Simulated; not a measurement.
A first try at a short molecular-dynamics run of CaSi2, space group P-3m1, using the DFT code, driven from Python.

Run as a notebook:

**Cell 1**
```python
import dft as az
from ase import Atoms
from ase.neighborlist import neighbor_list
import matplotlib.pyplot as plt
import numpy as np
from pymatgen.core import Lattice, Structure
from pymatgen.io.ase import AseAtomsAdaptor

pmg_structure = Structure(
    Lattice([(3.85, 0.0, 0.0), (-1.925, 3.334198, 0.0), (0.0, 0.0, 5.2)]),
    ["Ca", "Si", "Si"],
    [
        (0.0, 0.0, 0.0),
        (1 / 3, 2 / 3, 0.4),
        (2 / 3, 1 / 3, 0.6),
    ],
)
structure = az.Crystal.from_ase(AseAtomsAdaptor.get_atoms(pmg_structure))
```

**Cell 2**
```python
structure.resolved().sites[-1]
```
Output:
```text
Site(symbol='Si', position=(0.6666666666666666, 0.3333333333333333, 0.6), moment=None, axis=None, held=None, saved=None)
```

**Cell 3**
```python
# a coarse mesh keeps each step cheap
calculation = (
    structure.supercell(2, 1, 1).calculation()
    .functional("LDA")
    .basis(470)
    .kpoints(mesh=(3, 3, 2))
    .occupations(az.OccupationsMethod.METHFESSEL_PAXTON, width=100 * az.meV)
    .correlation("mp2")
    .md(az.Ensemble.NVT_LANGEVIN, timestep=2.0, steps=20, temperature=500, friction=0.01, initial_velocities="maxwell_boltzmann", seed=770)
)
steps = []
```

**Cell 4**
```python
def collect(event):
    if event["event"] == "md_step":
        steps.append(event["data"])


res = calculation.session().plan().execute(on_event=collect)
rep = res.report

res.lattice.cell_ang
```
Output:
```text
Traceback (most recent call last):
  File "<cell 4>", line 6, in <module>
    res = calculation.session().plan().execute(on_event=collect)
          ~~~~~~~~~~~~~~~~~~~^^
  ...
dft.RefusalError: invalid value for `correlation`: it needs basis.gaussian or hamiltonian.integrals
```

Why does it end like this?

The fault: a wavefunction method is asked of a plane-wave crystal. The change:

```diff
--- before
+++ after
@@
     .occupations(az.OccupationsMethod.METHFESSEL_PAXTON, width=100 * az.meV)
-    .correlation("mp2")
     .md(az.Ensemble.NVT_LANGEVIN, timestep=2.0, steps=20, temperature=500, friction=0.01, initial_velocities="maxwell_boltzmann", seed=770)
```

Run as a notebook:

(earlier cells as before)

```python
# a coarse mesh keeps each step cheap
calculation = (
    structure.supercell(2, 1, 1).calculation()
    .functional("LDA")
    .basis(470)
    .kpoints(mesh=(3, 3, 2))
    .occupations(az.OccupationsMethod.METHFESSEL_PAXTON, width=100 * az.meV)
    .md(az.Ensemble.NVT_LANGEVIN, timestep=2.0, steps=20, temperature=500, friction=0.01, initial_velocities="maxwell_boltzmann", seed=770)
)
steps = []
```

```python
def collect(event):
    if event["event"] == "md_step":
        steps.append(event["data"])


res = calculation.session().plan().execute(on_event=collect)
rep = res.report

res.lattice.cell_ang
```

    DeckWarning: md: disabling space-group detection — thermal motion breaks the input geometry's symmetry, so no spatial operation reduces the k-mesh or symmetrises the density; time reversal is kept, [...]
    array([[ 7.7     ,  0.      ,  0.      ],
           [-1.925   ,  3.334198,  0.      ],
           [ 0.      ,  0.      ,  5.2     ]])

```python
sorted(key for key in rep if key.endswith("_ev"))
```

    ['eigenvalues_ev', 'energy_sigma0_ev', 'entropy_ts_ev', 'fermi_energy_ev', 'free_energy_ev',
     'gap_by_band_count_ev', 'harris_foulkes_ev', 'internal_energy_ev', 'lagrangian_above_aufbau_ev',
     'lagrangian_ev', 'lagrangian_sigma0_ev', 'loop_eigenvalues_ev', 'loop_fermi_energy_ev',
     'occupations_fermi_energy_ev', 'residual_norms_ev']

```python
rep["n_electrons"]
```

    36.0

```python
for s in steps[::2]:
    print("%3d %7.1f fs  total %.4f eV  T %6.1f K" % (s["step"], s["time_fs"], s["lagrangian_ev"] + s["e_kin_ev"], s["temperature_k"]))
```

      0     0.0 fs  total -5981.5432 eV  T  416.7 K
      2     4.0 fs  total -5981.5084 eV  T  451.3 K
      4     8.0 fs  total -5981.5236 eV  T  416.9 K
      6    12.0 fs  total -5981.5009 eV  T  435.2 K
      8    16.0 fs  total -5981.4064 eV  T  545.7 K
     10    20.0 fs  total -5981.3648 eV  T  587.3 K
     12    24.0 fs  total -5981.4365 eV  T  489.1 K
     14    28.0 fs  total -5981.3841 eV  T  558.1 K
     16    32.0 fs  total -5981.4527 eV  T  458.7 K
     18    36.0 fs  total -5981.4201 eV  T  474.5 K
     20    40.0 fs  total -5981.2932 eV  T  586.6 K

```python
temperature = np.array([s["temperature_k"] for s in steps])
print(f"mean temperature of the second half {temperature[len(steps) // 2 :].mean():.1f} K")

symbols = [site.symbol for site in res.lattice.sites]
pairs = np.concatenate([neighbor_list("d", Atoms(symbols, positions=s["positions_ang"], cell=res.lattice.cell_ang, pbc=True), 4.5) for s in steps[len(steps) // 2 :]])
counts, edges = np.histogram(pairs, bins=np.arange(0.5, 4.51, 0.25))
for low, count in zip(edges, counts / (len(symbols) * len(steps[len(steps) // 2 :]))):
    print(f"{low:4.2f}-{low + 0.25:4.2f} A  {count:6.2f} neighbours an atom")
```

    mean temperature of the second half 518.0 K
    0.50-0.75 A    0.00 neighbours an atom
    0.75-1.00 A    0.00 neighbours an atom
    1.00-1.25 A    0.00 neighbours an atom
    1.25-1.50 A    0.00 neighbours an atom
    1.50-1.75 A    0.00 neighbours an atom
    1.75-2.00 A    0.00 neighbours an atom
    2.00-2.25 A    0.00 neighbours an atom
    2.25-2.50 A    1.94 neighbours an atom
    2.50-2.75 A    0.06 neighbours an atom
    2.75-3.00 A    1.09 neighbours an atom
    3.00-3.25 A    2.58 neighbours an atom
    3.25-3.50 A    0.61 neighbours an atom
    3.50-3.75 A    2.67 neighbours an atom
    3.75-4.00 A    6.18 neighbours an atom
    4.00-4.25 A    0.88 neighbours an atom
    4.25-4.50 A    1.06 neighbours an atom

```python
time = [s["time_fs"] for s in steps]
fig, ax = plt.subplots(figsize=(5, 3))
ax.plot(time, [s["lagrangian_ev"] - steps[0]["lagrangian_ev"] for s in steps], label="potential")
ax.plot(time, [s["e_kin_ev"] for s in steps], label="kinetic")
ax.set(xlabel="time (fs)", ylabel="energy (eV)")
ax.legend()
fig.tight_layout()
fig.savefig("md.png", dpi=100)
```

Reading the output:
- Total energies depend on the potentials; only differences at equal settings carry meaning. A total without «per atom» is that of the cell as typed.
- For a metal this k-point mesh is coarse: on a finer one energies can move by several to tens of meV an atom and pressures by half a GPa or more, differences at one mesh by less.
- A gap by band count of zero or less means overlapping bands, a metal.
- The structure is a deposited one; some such entries were measured under pressure or heat, so a shift against it needn't be the functional's error alone.
- Levels are Kohn-Sham eigenvalues on this mesh.
- Warnings are shown shortened and without file and line.
- A small cell, a coarse mesh and a very short run: it shows the set-up and gives no equilibrium averages.
- Hardware and time: 48 s on 1 thread of Arm Neoverse V2 (shared host), peak memory 0.5 GiB.

(Lines on the test bed's own set-up are left out of the output.)
